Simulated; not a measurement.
# AlN (Fm-3m), tetragonal deformation path

Level of theory: DFT r2SCAN, scalar-relativistic, plane waves, PAW. Cutoff 500 eV, Γ-centred 10×10×10 k-points, Gaussian smearing of 0.05 eV. No spin polarisation. Energies are free energies at this smearing, counted from the undisturbed cell; pressure is positive in compression.

Zero of the scan (as given, not relaxed at this level; it stands at -6.1 GPa; this rock-salt form isn't the usual structure):

```
Al N
1.0
     0.00000    2.03452    2.03452
     2.03452    0.00000    2.03452
     2.03452    2.03452    0.00000
Al N
1 1
Direct
  0.50000 0.50000 0.50000
  0.00000 0.00000 0.00000
```

At fixed volume and fractional coordinates, lengths along (0.000, 0.000, 1.000) are scaled against those across it; ρ is that ratio over its starting value.

```tsv
ρ	ΔE (meV/atom)
0.650	1774.1
0.707	961.8
0.780	402.7
0.850	145.9
0.920	33.6
0.960	7.6
1.000	0.0
1.050	9.7
1.100	35.7
1.200	125.7
1.300	260.0
1.414	467.0
1.500	663.0
```

**Question.** Predict the pressure (GPa) at each point.

**Answer.**
| ρ | pressure (GPa) |
| --- | --- |
| 0.650 | 112.9 |
| 0.707 | 66.4 |
| 0.780 | 28.6 |
| 0.850 | 7.9 |
| 0.920 | -2.6 |
| 0.960 | -5.3 |
| 1.000 | -6.1 |
| 1.050 | -5.0 |
| 1.100 | -2.0 |
| 1.200 | 8.5 |
| 1.300 | 23.2 |
| 1.414 | 43.7 |
| 1.500 | 61.1 |

Cost: 13 runs of about 0.54 core-minutes in all, on Arm Neoverse V2 (shared hosts).